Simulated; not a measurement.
# EuSe (Fm-3m): spiral at q = 0

Method: DFT, LDA, all-electron LAPW, scalar-relativistic.

Command: `dft run input.yaml --threads 2 --pin off --max-ram 5120MiB --backend cpu --events-out ev --progress --plain --runs-dir out`

```yaml
crystal:
  lattice:
    - [0.0, 3.0955, 3.0955]
    - [3.0955, 0.0, 3.0955]
    - [3.0955, 3.0955, 0.0]
  atoms:
    - { symbol: Eu, position: [0.0, 0.0, 0.0], spin: 6.8, spin_axis: [1.0, 0.0, 0.0] }
    - { symbol: Se, position: [0.5, 0.5, 0.5] }
magnetization:
  noncollinear: true
  spin_spiral: { q: [0.0, 0.0, 0.0] }
kpoints:
  mp_grid: { grid: [12, 12, 12] }
scf:
  occupations: { method: fermi_dirac, width: 0.05 }
hamiltonian:
  xc: lda
  pseudopotentials: { kind: all_electron, lapw: { basis_error: 0.001 } }
output:
  eigenvalues: false
```

The program prints:

```
settings of this run that can trade accuracy for cost: output.eigenvalues: false. Do not mix this run's numbers with those of runs without the same settings; the input reference describes each key
LAPW: plane waves up to 7.518 Å⁻¹, error target 1.0e-3 eV per atom; small_component_spin mean_spin; Se in spheres of 1.374 Å, 24 of its electrons in bands, Dirac shells []; Eu in spheres of 1.722 Å, 33 of its electrons in bands, Dirac shells [] (how accurate: hamiltonian.pseudopotentials.lapw.basis_error, Limitations)
Engine: dft
Pseudopotentials: kind: all_electron
Pseudopotential: Eu, LAPW, valence charge 33, lapw/all_electron/scalar/gaussian/Eu, Koelling and Harmon's equation, gaussian nucleus
Pseudopotential: Se, LAPW, valence charge 24, lapw/all_electron/scalar/gaussian/Se, Koelling and Harmon's equation, gaussian nucleus
Functional definition: SPW92
  exchange = slater_x
  correlation = pw_c
Crystal: 2 atoms, lattice volume = 59.323 Å³
Basis set: ecut = 215.35956895011563 eV, 411 PW (Γ), exchange–correlation at level 2
Bands: 70, of which v1, the nominal top of the filled ones, is band 57 counted from 1 (56 counted from 0)
Symmetry: 48 space group operations
k-points: 72 of 1728
Spin spiral: q = (0, 0, 0) of the reciprocal vectors; moments are told in the frame that turns with it, a site's in that at the site
Non-local potential: Eu, projectors of the file, none
Non-local potential: Se, projectors of the file, none
Initial density: superposition of atomic densities (chi_scale 0.1, normalization cell)
Starting moments: Σ|m| = 6.8 μB on 1 of 2 sites
Initial wavefunctions: plane waves of lowest kinetic energy (no species holds an atomic orbital)
Functional: x = slater, c = lda
iter 1 solved again at ethr=1.61e-3 eV; its pass at ethr=1.00e-1 eV (dr2=9.16e-1 eV) is discarded
SCF iter   1: F=—  HF=-360915.027181 eV  |F-HF|=—  |Δ(HF+E_count)|=         —  Δρ=2.49e-2  dr2=9.17e-1  dr2_m=2.47e-3  ethr=1.61e-3  |M|=6.75e0 ∫|m|=6.80e0 μB  β_m=0.30  ⟨swp⟩=2.0  Hψ=30716  notcnv=0
preconditioner: auto → Kerker (q_TF=auto, 2.710 Å⁻¹)  [metal: Δε(μ)=0.024 eV  Ē_g=11.130 eV  σ=0.050 eV  W_gap=0.12  n_scr=14 (ndim 8)  ℏωp=22.1 eV  f_vac=0.039  D(μ)=3.91/eV (n_scr^D=50)]
spin=Noncollinear: Kerker preconditioning applied to the charge; magnetization (m_x, m_y, m_z) channels mix plain (no charge-response kernel on spin).
SCF iter   2: F=—  HF=-360915.016165 eV  |F-HF|=—  |Δ(HF+E_count)|=   1.10e-2  Δρ=1.64e-2  dr2=3.58e-1  dr2_m=8.87e-3  ethr=1.61e-3  |M|=7.00e0 ∫|m|=7.09e0 μB  β_m=1.00  ⟨swp⟩=2.7  Hψ=16115  notcnv=0
preconditioner: auto → none  [insulator: Δε(μ)=0.318 eV  Ē_g=11.083 eV  σ=0.050 eV  W_gap=0.89  n_scr=14 (ndim 8)  ℏωp=22.1 eV  f_vac=0.045  D(μ)=0.01/eV (n_scr^D=0)  ε∞_Penn≈5.0]
SCF iter   3: F=—  HF=-360914.705881 eV  |F-HF|=—  |Δ(HF+E_count)|=   3.10e-1  Δρ=8.96e-3  dr2=9.91e-2  dr2_m=3.55e-4  ethr=6.27e-4  |M|=7.00e0 ∫|m|=7.08e0 μB  β_m=0.30  ⟨swp⟩=2.0  Hψ=15553  notcnv=0
SCF iter   4: F=—  HF=-360914.691220 eV  |F-HF|=—  |Δ(HF+E_count)|=   1.47e-2  Δρ=4.07e-3  dr2=1.40e-2  dr2_m=2.25e-3  ethr=1.74e-4  |M|=6.92e0 ∫|m|=7.01e0 μB  β_m=0.30  ⟨swp⟩=2.0  Hψ=15395  notcnv=0
SCF iter   5: F=—  HF=-360914.713439 eV  |F-HF|=—  |Δ(HF+E_count)|=   2.22e-2  Δρ=2.47e-3  dr2=5.92e-3  dr2_m=9.19e-5  ethr=2.45e-5  |M|=7.00e0 ∫|m|=7.10e0 μB  β_m=1.00  ⟨swp⟩=3.0  Hψ=16540  notcnv=0
[...]
the basis was enlarged: its passes take 12.4 MiB over the memory plan, 2 of 2 planned eigensolver slots
[...]
SCF iter   9: F=—  HF=-360914.693372 eV  |F-HF|=—  |Δ(HF+E_count)|=   6.25e-4  Δρ=1.39e-4  dr2=2.16e-6  dr2_m=2.62e-6  ethr=1.86e-8  |M|=6.98e0 ∫|m|=7.09e0 μB  β_m=0.30  ⟨swp⟩=3.0  Hψ=16738  notcnv=0
SCF iter  10: F=—  HF=-360914.693373 eV  |F-HF|=—  |Δ(HF+E_count)|=   1.34e-6  Δρ=8.39e-5  dr2=4.34e-8  dr2_m=9.58e-7  ethr=3.78e-9  |M|=6.98e0 ∫|m|=7.09e0 μB  β_m=0.30  ⟨swp⟩=3.0  Hψ=15908  notcnv=0
Mixer restart at iter 10: flushing history
spin-set hold released at iteration 10 (site moments contracting): the magnetisation degrees of freedom join the quasi-Newton model from the next iteration; the mixer history was flushed
SCF iter  11: F=—  HF=-360914.693377 eV  |F-HF|=—  |Δ(HF+E_count)|=   4.53e-6  Δρ=7.23e-5  dr2=6.03e-7  dr2_m=7.10e-7  ethr=7.62e-11  |M|=6.98e0 ∫|m|=7.09e0 μB  β_m=0.30  ⟨swp⟩=3.0  Hψ=16787  notcnv=0
SCF iter  12: F=—  HF=-360914.693379 eV  |F-HF|=—  |Δ(HF+E_count)|=   2.05e-6  Δρ=5.23e-5  dr2=1.84e-7  dr2_m=3.72e-7  ethr=7.62e-11  |M|=6.98e0 ∫|m|=7.09e0 μB  β_m=0.18  ⟨swp⟩=3.0  Hψ=16776  notcnv=0
SCF iter  13: F=—  HF=-360914.693381 eV  |F-HF|=—  |Δ(HF+E_count)|=   1.69e-6  Δρ=3.26e-5  dr2=7.06e-8  dr2_m=1.45e-7  ethr=7.62e-11  |M|=6.98e0 ∫|m|=7.09e0 μB  β_m=0.50  ⟨swp⟩=3.0  Hψ=16518  notcnv=0
SCF iter  14: F=—  HF=-360914.693382 eV  |F-HF|=—  |Δ(HF+E_count)|=   7.63e-7  Δρ=7.40e-6  dr2=4.01e-9  dr2_m=7.44e-9  ethr=7.62e-11  |M|=6.98e0 ∫|m|=7.09e0 μB  β_m=0.70  ⟨swp⟩=3.0  Hψ=16711  notcnv=0
SCF iter  15: F=-360914.693382 eV  HF=-360914.693382 eV  |F-HF|=1.80e-9  |Δ(HF+E_count)|=   1.25e-8  Δρ=4.31e-7  dr2=1.15e-10  dr2_m=2.52e-11  ethr=1.22e-11 (applied; sched 7.03e-12)  |M|=6.98e0 ∫|m|=7.09e0 μB  ⟨swp⟩=3.0  Hψ=15966  notcnv=0
SCF 1 converged in 15 iterations: F = -360914.693382 eV  dr2 = 1.15e-10
WARN: this state was not checked for a lower one beside it: the run's test of it (scf.lower_state_search) could not run behind this SCF: none is made under non-collinear spin (noncollinear)
SCF converged after 15 iterations
Magnetization: |M| = 6.9808 μB,  M = (+6.9808, -0.0000, +0.0000) μB
Absolute magnetization: 7.0896 μB (∫|m|)
  site 0: m = (+6.8999, -0.0000, +0.0000) μB, |m| = 6.8999 μB  (R = 1.72 Å)
  site 1: m = (-0.0523, +0.0000, +0.0000) μB, |m| = 0.0523 μB  (R = 1.37 Å)
Free energy (F): -360914.693382 eV
Harris-Foulkes:  -360914.693382 eV  (|F-HF|=1.80e-9)
Internal energy: -360914.683183 eV  (E = F + TS)
E sigma→0 (E₀):  -360914.688283 eV
Entropy (-TS):   -0.010199 eV (-5.099 meV/atom)
Fermi energy:    11.731094 eV
--- Per-component energies (eV) ---
  E_band       = -4163.999402
  E_kinetic    = 387162.065002
  E_xc         = -8728.886318
  E_electrostatic = -739347.861868  (all electrons and nuclei)
  E_smearing   = -0.010199  (= −TS)
  E_closure    = 0.000000  (closes the sum)
  E_atoms      = -360896.014090  (free atoms, spherical and without spin; not in F)
  Σ components = -360914.693382   (vs F -360914.693382, Δ=0.00e0)
  Basis errors (estimates in eV, not in F): energy 1.9e-4 per atom: plane waves 1.6e-4 (9.0e-5 summed), levels above the bands 2.2e-35, relativity 1.6e-9, radial functions 3.2e-5, core shells 2.5e-8; eigenvalues (radial functions only) 1.3e-6; not estimated: angular momenta, meshes, grids; target (lapw.basis_error) 1.0e-3; muffin-tin radii Se 1.374 Å, Eu 1.722 Å
settings of this run that can trade accuracy for cost: output.eigenvalues: false. Do not mix this run's numbers with those of runs without the same settings; the input reference describes each key
```

Site moments (μB): Eu1 6.90, Se2 -0.05. Cell moment 6.98 μB in the turning frame.

Without U a semilocal functional puts the f levels too near the Fermi level, which can change moments and the order of magnetic states; site and cell moments are spin moments. Spin–orbit coupling is left out although heavy atoms are present. In at least one run the program's final test of stability wasn't made or came to no verdict. With open f shells a run can end in a state that isn't the lowest. None of this fixes the real material's magnetic order: only patterns that fit the cell were computed, without spin fluctuations and on one mesh and smearing, with a functional that can overstate moments.

It took 2.3 min on 2 threads of Intel(R) Xeon(R) CPU @ 2.60GHz (Ice Lake), on a shared host, peak memory 1 GiB.
